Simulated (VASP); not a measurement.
Crystal: TiO.

```xyz
2
Lattice="3.0310 0.0000 0.0000 -1.5155 2.6249 0.0000 0.0000 0.0000 3.2377" Properties=species:S:1:pos:R:3 pbc="T T T"
Ti    1.5155    0.8750    0.0000
O     0.0000    0.0000    1.6188
```

Base run:

```yaml
Program: VASP 6.6.1
Functional: r2SCAN
Potentials_or_basis: VASP PAW PBE potentials, release 64 (Ti_sv, O)
Cutoff: 520 eV
k_mesh: 10 × 10 × 8
Occupations: fermi-dirac, width 0.05 eV
Spin: no spin polarisation
```

Its results: band gap on the k mesh 0.17 eV, direct; pressure -39.2 GPa.

Question: The run is repeated on the same cell with these changes: functional from r2SCAN to SCAN. What comes out?

Answer: Band gap on the k mesh 0.17 eV, direct; pressure -39.8 GPa.

Caveats: the pressure on the cell as given is tens of GPa; the PAW data sets were made with another functional, which shifts forces and pressure a little.

Wall times with 2 atoms in the input: r2SCAN band structure, 56 s; SCAN band structure, 76 s. They ran on one MPI rank of Intel Xeon 6975P-C (Granite Rapids). Each time covers all that its run computed. The hosts were shared with other jobs, which can slow a run.
